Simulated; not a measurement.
## Al3Cu: a faulty run and its cure

Intended: Al3Cu, r2SCAN, plane waves and PAW. The input:

```yaml
crystal:
  lattice:
    - [2.7784054294, 0.0, 0.0]
    - [0.0, 2.7784054294, 0.0]
    - [0.0, 0.0, 7.51340341]
  atoms:
    - { symbol: Al, position: [0.0, 0.0, 0.5] }
    - { symbol: Al, position: [0.5, 0.5, 0.22611551] }
    - { symbol: Al, position: [0.5, 0.5, 0.77388449] }
    - { symbol: Cu, position: [0.0, 0.0, 0.0] }
basis:
  ecutwfc: 500
kpoints:
  mp_grid: { grid: [16, 16, 6] }
hamiltonian:
  xc: r2scan
scf:
  occupations: { method: gaussian, width: 0.1 }
output:
  forces: true
  stress: true
  eigenvalues: true
magnetization:
  spin_orbit: true
```

Command:

```bash
dft run input.yaml --threads 1 --pin off --max-ram 2560MiB --backend cpu --events-out ev --progress --plain --runs-dir out
```

The program printed:

```text
Error: inconsistent input (magnetization.spin_orbit, magnetization.noncollinear): true requires noncollinear: true — spin–orbit coupling acts on 2-spinor wavefunctions; set both flags
```

Task: Name the fault and the cure.

Result: The fault is spin-orbit coupling without non-collinear spin. The coupling acts on two-component spinors. The cure is the spin-orbit key removed, as no coupling was intended (to keep it, non-collinear spin must be switched on).

The change to the input:

```diff
-magnetization:
-  spin_orbit: true
```

The mended run converges, with no gap, a largest force of 0.154 eV/Å.

The mended run took 21 s on 1 thread of Intel(R) Xeon(R) 6975P-C (Granite Rapids), on a shared host, peak memory 0.63 GiB.